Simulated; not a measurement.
**How much do the gradients of BCl3 depend on the method?**

Cell: an entry of the Crystallography Open Database (COD) whose atoms were relaxed with PBE, the cell held.

Space group P6_3/m (No. 176); a = 6.0800, c = 6.5500 Å, γ = 120.00°.

| site | Wyckoff | site symmetry | x | y | z |
| --- | --- | --- | --- | --- | --- |
| B | 2c | -6.. | 0.3333 | 0.6667 | 0.2500 |
| Cl | 6h | m.. | 0.0566 | 0.3706 | 0.2500 |

One atom of each set is listed.

First run. Computed with an electronic-structure code: DFT, PBE, plane waves and PAW, scalar-relativistic, 420 eV cutoff, Γ-centred 6×6×5 k-points, Fermi–Dirac smearing 0.01 eV.

```
site  V_zz (10²¹ V/m²)     η
   B              2.26  0.00
  Cl              21.1  0.58
```

Second run. The same atoms and settings, except that the functional is r2SCAN and the cutoff is 500 eV.

Question: Given the first result, estimate the second.

Answer: 

```tsv
site	V_zz	η	change of V_zz
B	2.40	0.00	+0.14
Cl	21.0	0.56	-0.18
```

The largest change of V_zz is on Cl, from 21.1 to 21.0. In per cent, |V_zz| changes by +7 on B, -1 on Cl (all sites that start above 0.5).

Of two timed runs behind this (inputs of 8 atoms), the shorter took 55 s of wall time and the longer 97 s, on one thread of Arm Neoverse N1. Launch command: `dft run input.yaml --threads 1 --pin off --max-ram 3072MiB --backend cpu --events-out ev --progress --plain --runs-dir out`. The hosts were shared with other jobs. The program was a development build.
